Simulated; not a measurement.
TaF3:

```
Ta F
1.0
     3.90120    0.00000    0.00000
     0.00000    3.90120    0.00000
     0.00000    0.00000    3.90120
Ta F
1 3
Direct
  0.00000 0.00000 0.00000
  0.00000 0.00000 0.50000
  0.00000 0.50000 0.00000
  0.50000 0.00000 0.00000
```

```yaml
Program: an electronic-structure code
Task: relaxation of cell and atoms
Functional: PBE
Dispersion: D3(BJ)-ATM
Potentials_or_basis: built-in PAW
Cutoff: "420 eV (not typed: the program's choice for these potentials)"
k_mesh: 7 × 7 × 7
Occupations: fermi-dirac, width 0.05 eV
Spin: no spin polarisation
```

At the start: volume 14.84 Å³/atom.

Where does the relaxation end?

It ends after 8 steps and the volume is 17.39 Å³/atom (+17.1 %); space group Pm-3m (No. 221, to 0.05 Å).

Step by step:
| step | energy change (eV) | largest force (eV/Å) | volume (Å³) |
| --- | --- | --- | --- |
| 1 | 0.0000 | 0.0000 | 59.37 |
| 2 | -0.5817 | 0.0000 | 67.36 |
| 3 | -0.5852 | 0.0000 | 68.21 |
| 4 | -0.5849 | 0.0000 | 68.35 |
| 5 | -0.6635 | 0.0000 | 68.35 |
| 6 | -0.6672 | 0.0000 | 69.35 |
| 7 | -0.6666 | 0.0000 | 69.55 |
| 8 | -0.6709 | 0.0000 | 69.55 |

Final structure:
```yaml
crystal:
  lattice:
    - [4.11244, 0.00000, 0.00000]
    - [0.00000, 4.11244, 0.00000]
    - [0.00000, 0.00000, 4.11244]
  atoms:
    - { symbol: Ta, position: [0.00000, 0.00000, 0.00000] }
    - { symbol: F, position: [0.00000, 0.00000, 0.50000] }
    - { symbol: F, position: [0.00000, 0.50000, 0.00000] }
    - { symbol: F, position: [0.50000, 0.00000, 0.00000] }
```

Caveat: the volume moved by over 15 %; the plane-wave basis is chosen anew once the cell has moved, so the energies of steps on either side of that aren't comparable; the pressure holds a Pulay correction of +0.5 GPa for the finite cutoff; pairwise dispersion overbinds metals, which lowers pressure and volume.

Time and hardware: a run of the calculation behind this (4 atoms in its input) took 11 s (wall time) on 2 threads of Arm Neoverse V1, with a peak memory of 0.34 GiB. The command was `dft run input.yaml --threads 2 --pin off --max-ram 5632MiB --backend cpu --events-out ev --progress --plain --runs-dir out`. The host was shared with other jobs. The program was a development build.
